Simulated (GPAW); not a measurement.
Crystal: CuF2.

```
CELL_PARAMETERS angstrom
3.74701 0.00000 0.00000
0.00000 3.74701 0.00000
0.00000 0.00000 3.60731
ATOMIC_POSITIONS crystal
Cu 0.00000 0.00000 0.00000
F 0.00000 0.50000 0.00000
F 0.50000 0.00000 0.00000
```

The cell comes from a database or a generator and needn't be the stable form of this composition.

Base run:

* Program: GPAW 26.7.0
* Functional: r2SCAN
* Potentials or basis: GPAW PAW data sets (gpaw-data 1.2.1)
* Cutoff: 800 eV
* Basis: pw
* k mesh: 6 × 6 × 6
* Occupations: fermi-dirac, width 0.05 eV
* Spin: no spin polarisation

Its results: pressure -3.4 GPa.

Problem. The run is repeated on the same cell with these changes: functional from r2SCAN to LDA; potentials or basis from GPAW PAW data sets (gpaw-data 1.2.1) to the program's PAW data sets (release 1.2.1) made for this functional. What comes out?

Solution. Pressure -7.1 GPa.

Caveats: with these Cu and Au data sets, volumes or pressures lay over 1.5 % or 2 GPa off other programs in two to four cells of ten; an odd number of electrons without spin polarisation forces a metal; a magnetic or distorted state may lie lower; the run has no spin polarisation; the PAW data sets were made with another functional, which shifts forces and pressure a little (some runs).

Wall-clock times with 3 atoms in the input: LDA band structure, 79 s; r2SCAN band structure, 3.5 min. They ran on one thread of Arm Neoverse V2. This isn't a like-for-like benchmark. The hosts were shared with other jobs, which can slow a run.
